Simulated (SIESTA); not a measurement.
# Ga (Cmce) in SIESTA: further runs, part 2 of 2

SIESTA 5.4.2.

## (3) Single point, LDA, 18.42 Å³/atom

Ga.fdf reads:

```
SystemName                      Gallium
SystemLabel                     Ga
NumberOfSpecies                 1
NumberOfAtoms                   4
%block ChemicalSpeciesLabel
  1  31 Ga
%endblock ChemicalSpeciesLabel

LatticeConstant                 1.0 Ang
%block LatticeVectors
     2.2153339849    -3.7523045894     0.0000000000
     2.2153339849     3.7523045894     0.0000000000
     0.0000000000     0.0000000000     4.4316475558
%endblock LatticeVectors
AtomicCoordinatesFormat         Fractional
%block AtomicCoordinatesAndAtomicSpecies
     0.3451000000     0.6549000000     0.4190000000  1  Ga
     0.1549000000     0.8451000000     0.9190000000  1  Ga
     0.6549000000     0.3451000000     0.5810000000  1  Ga
     0.8451000000     0.1549000000     0.0810000000  1  Ga
%endblock AtomicCoordinatesAndAtomicSpecies

%block kgrid.MonkhorstPack
    7   0   0  0.0
    0   7   0  0.0
    0   0   6  0.0
%endblock kgrid.MonkhorstPack
XC.Functional                   LDA
XC.Authors                      PW92
PAO.BasisSize                   DZP
PAO.EnergyShift                 0.003 Ry
Mesh.Cutoff                     800 Ry
OccupationFunction              FD
ElectronicTemperature           0.05 eV
MaxSCFIterations                120
SCF.MustConverge                false
SCF.Mixer.Method                Pulay
SCF.Mixer.Weight                0.25
SCF.Mixer.History               8
SCF.DM.Tolerance                5.0e-05
SCF.H.Tolerance                 1.0e-03 eV
WriteForces                     true
Charge.Mulliken                 end
%block PAO.Basis
  Ga 4
  n=4 0 2
    6.549 0.000
  n=4 1 2
    9.260 0.000
  n=3 2 2
    3.582 0.000
  n=4 2 1
    9.260
%endblock PAO.Basis
```

Potentials or basis: PseudoDojo 0.4 standard (LDA files), DZP (energy shift 0.003 Ry; two zetas on semicore shells).

Run with:

```sh
siesta < Ga.fdf > Ga.out 2>&1
```

Results (log left out):

| Property | Result |
| --- | --- |
| Free energy | -8310.7981 eV |
| Pressure | -0.7 GPa |
| Largest force | 0.129 eV/Å |
| Band gap on the k mesh | none (metal or under the smearing width) |

Caveat: the basis of atomic orbitals isn't converged, which shifts pressures, moduli and gaps.

## (4) Single point, LDA, 18.81 Å³/atom

Changes to Ga.fdf since step 3:

```diff
@@ -10,5 +10,5 @@
 %block LatticeVectors
-     2.2153339849    -3.7523045894     0.0000000000
-     2.2153339849     3.7523045894     0.0000000000
-     0.0000000000     0.0000000000     4.4316475558
+     2.2309354424    -3.7787301403     0.0000000000
+     2.2309354424     3.7787301403     0.0000000000
+     0.0000000000     0.0000000000     4.4628573697
 %endblock LatticeVectors
```

Run with:

```sh
siesta < Ga.fdf > Ga.out 2>&1
```

Results (log left out):

```yaml
Free_energy: -8310.7849 eV
Pressure: -2.0 GPa
Largest_force: 0.128 eV/Å
Band_gap_on_the_k_mesh: none (metal or under the smearing width)
```

Caveat: the basis of atomic orbitals isn't converged, which shifts pressures, moduli and gaps.

## (5) Single point, LDA, 19.20 Å³/atom

Changes to Ga.fdf since step 4:

```diff
@@ -10,5 +10,5 @@
 %block LatticeVectors
-     2.2309354424    -3.7787301403     0.0000000000
-     2.2309354424     3.7787301403     0.0000000000
-     0.0000000000     0.0000000000     4.4628573697
+     2.2463216903    -3.8047911717     0.0000000000
+     2.2463216903     3.8047911717     0.0000000000
+     0.0000000000     0.0000000000     4.4936366690
 %endblock LatticeVectors
```

Run with:

```sh
siesta < Ga.fdf > Ga.out 2>&1
```

Results (log left out):

```
Free energy            : -8310.7593 eV
Pressure               : -3.2 GPa
Largest force          : 0.125 eV/Å
Band gap on the k mesh : none (metal or under the smearing width)
```

Caveat: the basis of atomic orbitals isn't converged, which shifts pressures, moduli and gaps.

## (6) Single point, LDA, 19.59 Å³/atom

Changes to Ga.fdf since step 5:

```diff
@@ -10,5 +10,5 @@
 %block LatticeVectors
-     2.2463216903    -3.8047911717     0.0000000000
-     2.2463216903     3.8047911717     0.0000000000
-     0.0000000000     0.0000000000     4.4936366690
+     2.2615000000    -3.8305000000     0.0000000000
+     2.2615000000     3.8305000000     0.0000000000
+     0.0000000000     0.0000000000     4.5240000000
 %endblock LatticeVectors
```

Potentials or basis: PseudoDojo 0.4 standard (LDA files), DZP (energy shift 0.003 Ry; two zetas on semicore shells).

Run with:

```sh
siesta < Ga.fdf > Ga.out 2>&1
```

It converged, with:

```yaml
Free_energy: -8310.7231 eV
Pressure: -4.2 GPa
Largest_force: 0.121 eV/Å
Band_gap_on_the_k_mesh: none (metal or under the smearing width)
```

Caveat: the basis of atomic orbitals isn't converged, which shifts pressures, moduli and gaps.

## (7) Single point, LDA, 19.99 Å³/atom

Changes to Ga.fdf since step 6:

```diff
@@ -10,5 +10,5 @@
 %block LatticeVectors
-     2.2615000000    -3.8305000000     0.0000000000
-     2.2615000000     3.8305000000     0.0000000000
-     0.0000000000     0.0000000000     4.5240000000
+     2.2764772577    -3.8558682890     0.0000000000
+     2.2764772577     3.8558682890     0.0000000000
+     0.0000000000     0.0000000000     4.5539611380
 %endblock LatticeVectors
```

Run with:

```sh
siesta < Ga.fdf > Ga.out 2>&1
```

The run converged. Its results:

```yaml
Free_energy: -8310.6778 eV
Pressure: -5.0 GPa
Largest_force: 0.116 eV/Å
Band_gap_on_the_k_mesh: none (metal or under the smearing width)
```

Caveat: the basis of atomic orbitals isn't converged, which shifts pressures, moduli and gaps.

## (8) Single point, LDA, 20.38 Å³/atom

Changes to Ga.fdf since step 7:

```diff
@@ -10,5 +10,5 @@
 %block LatticeVectors
-     2.2764772577    -3.8558682890     0.0000000000
-     2.2764772577     3.8558682890     0.0000000000
-     0.0000000000     0.0000000000     4.5539611380
+     2.2912599917    -3.8809070963     0.0000000000
+     2.2912599917     3.8809070963     0.0000000000
+     0.0000000000     0.0000000000     4.5835331429
 %endblock LatticeVectors
```

Run with:

```sh
siesta < Ga.fdf > Ga.out 2>&1
```

Hardware: 1 thread of Intel Xeon Platinum 8375C at 2.90GHz (Ice Lake), shared host.

Results (log left out):

```
Free energy            : -8310.6248 eV
Pressure               : -5.8 GPa
Largest force          : 0.108 eV/Å
Band gap on the k mesh : none (metal or under the smearing width)
```

Caveat: the basis of atomic orbitals isn't converged, which shifts pressures, moduli and gaps.

## (9) Single point, LDA, 20.77 Å³/atom

Changes to Ga.fdf since step 8:

```diff
@@ -10,5 +10,5 @@
 %block LatticeVectors
-     2.2912599917    -3.8809070963     0.0000000000
-     2.2912599917     3.8809070963     0.0000000000
-     0.0000000000     0.0000000000     4.5835331429
+     2.3058543979    -3.9056269163     0.0000000000
+     2.3058543979     3.9056269163     0.0000000000
+     0.0000000000     0.0000000000     4.6127284086
 %endblock LatticeVectors
```

Potentials or basis: PseudoDojo 0.4 standard (LDA files), DZP (energy shift 0.003 Ry; two zetas on semicore shells).

Run with:

```sh
siesta Ga.fdf > Ga.out 2>&1
```

Hardware: 1 thread of Intel Xeon Platinum 8375C at 2.90GHz (Ice Lake), shared host.

The run converged. Its results:

```
Free energy            : -8310.5653 eV
Pressure               : -6.4 GPa
Largest force          : 0.101 eV/Å
Band gap on the k mesh : none (metal or under the smearing width)
```

Caveat: the basis of atomic orbitals isn't converged, which shifts pressures, moduli and gaps.

## (10) Equation of state, LDA

This step only gathers the single runs of the series.

What came out:

```
Equilibrium volume                        : 18.25 Å³/atom (rough: see the caveat)
Bulk modulus at fixed shape and positions : 73 GPa (rough)
```

Energy against volume, from the lowest point:
```
volume (Å³/atom)  energy (meV/atom)
          18.419               0.00
          18.811               3.31
          19.203               9.71
          19.595              18.76
          19.987              30.09
          20.379              43.32
          20.771              58.20
```

Caveat: the minimum lies near or beyond the end of the volumes run; the cell was scaled at fixed shape and fractional positions, which overstates the stiffness of a crystal with free parameters, most of all of layers and chains; the basis of atomic orbitals isn't converged, which shifts pressures, moduli and gaps.
